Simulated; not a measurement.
## CaHg₂, space group P-3m1: a single point from an input typed as a dict, step by step

Program: the DFT code, driven from Python.

Notebook, run cell by cell (the value of a cell's last expression is shown):

**Cell 1**
```python
import warnings

import dft as az
```

**Cell 2**
```python
warnings.simplefilter("ignore", az.DeckWarning)

deck = {
    "crystal": {
        "lattice": [[5.405806, 0.0, 0.0], [-2.702903, 4.681565, 0.0], [0.0, 0.0, 3.589869]],
        "atoms": [
            {"symbol": "Ca", "position": [0.0, 0.0, 0.0]},
            {"symbol": "Hg", "position": [0.666667, 0.333333, 0.946832]},
            {"symbol": "Hg", "position": [0.333333, 0.666667, 0.053168]},
        ],
    },
    "kpoints": {"mp_grid": {"grid": [5, 5, 7]}},
    "hamiltonian": {"xc": "r2scan"},
    "scf": {"occupations": {"method": "cold", "width": 0.1}},
    "basis": {"ecutwfc": 500},
    "output": {"forces": True},
}
```

**Cell 3**
```python
out = az.Session.from_dict(deck).plan().execute()
report = out.report
```

**Cell 4**
```python
out.lattice.cell_ang
```
Output:
```text
array([[ 5.40580581,  0.        ,  0.        ],
       [-2.70290291,  4.68156516,  0.        ],
       [ 0.        ,  0.        ,  3.589869  ]])
```

**Cell 5**
```python
sorted(key for key in report if key.endswith("_ev"))
```
Output:
```text
['energy_sigma0_ev', 'entropy_ts_ev', 'fermi_energy_ev', 'free_energy_ev', 'gap_by_band_count_ev',
 'harris_foulkes_ev', 'internal_energy_ev', 'lagrangian_above_aufbau_ev', 'lagrangian_ev',
 'lagrangian_sigma0_ev']
```

**Cell 6**
```python
report["converged"], report["free_energy_ev"]
```
Output:
```text
(True, -29477.870120805346)
```

**Cell 7**
```python
for key in ("converged", "n_iterations", "n_electrons", "n_kpoints", "n_pw", "n_symmetry_ops", "free_energy_ev", "fermi_energy_ev"):
    print(f"{key:18s} {report[key]}")

# forces in eV per angstrom
print("forces (eV/A)")
for site, force in zip(out.lattice.sites, report["forces_ev_ang"]):
    print(f"  {site.symbol:2s} {force[0]:9.4f} {force[1]:9.4f} {force[2]:9.4f}")
```
Output:
```text
converged          True
n_iterations       8
n_electrons        50.0
n_kpoints          26
n_pw               2281
n_symmetry_ops     12
free_energy_ev     -29477.870120805346
fermi_energy_ev    10.006818294355458
forces (eV/A)
  Ca    0.0000    0.0000    0.0000
  Hg   -0.0000    0.0000    0.0330
  Hg   -0.0000   -0.0000   -0.0330
```

What to keep in mind:
- Absolute energies stand on the zero of these potentials, so only differences at equal settings mean something. A total without «per atom» is that of the cell as typed.
- For a metal this k-point mesh is coarse: on a finer one energies can move by several to tens of meV an atom and pressures by half a GPa or more, differences at one mesh by less.
- The zero of the levels is a convention of the potentials, so an absolute Fermi energy is no work function.
- A gap by band count of zero or less means overlapping bands, a metal.
- The structure comes from a database of computed cells and needn't be a stable or known phase.
- Levels are Kohn-Sham eigenvalues on this mesh, without spin-orbit coupling.
- Timing: 11 s on 1 thread of Arm Neoverse V1, on a shared host, peak memory 0.6 GiB.

(Lines on the test bed's own set-up are left out of the output.)
